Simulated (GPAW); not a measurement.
# TiRh: single point with PBEsol

The system is TiRh.

```
CELL_PARAMETERS angstrom
2.98800 0.00000 0.00000
0.00000 2.98800 0.00000
0.00000 0.00000 3.35000
ATOMIC_POSITIONS crystal
Rh 0.00000 0.00000 0.00000
Ti 0.50000 0.50000 0.50000
```

```json
{
 "Program": "GPAW 26.7.0",
 "Task": "single point",
 "Functional": "PBEsol",
 "Potentials or basis": "PAW data sets generated in the run's folder for this functional",
 "Cutoff": "600 eV",
 "Basis": "pw",
 "k mesh": "9 × 9 × 8",
 "Occupations": "fermi-dirac, width 0.05 eV",
 "Spin": "no spin polarisation",
 "Maxiter": "150"
}
```

* Pressure: -5.9 GPa
* Band gap on the k mesh: none (metal or under the smearing width)

Stress tensor (GPa, compression positive):
```
-6.89  0.00  0.00
 0.00 -6.89  0.00
 0.00  0.00 -3.93
```

Levels at points of the mesh, in eV from the Fermi level:
| k point | band 10 | band 11 | band 12 | band 13 | band 14 | band 15 | band 16 | band 17 |
| --- | --- | --- | --- | --- | --- | --- | --- | --- |
| (0.00, 0.00, 0.00) | -5.05 | -2.40 | -2.40 | -1.73 | 0.33 | 1.23 | 2.54 | 2.65 |
| (0.00, 0.00, 0.50) | -3.81 | -2.22 | -2.22 | -1.32 | -1.25 | -0.44 | 0.78 | 0.78 |

Wall time 46 s on 1 thread of Arm Neoverse V1, with other jobs on the host, peak memory 0.18 GiB.
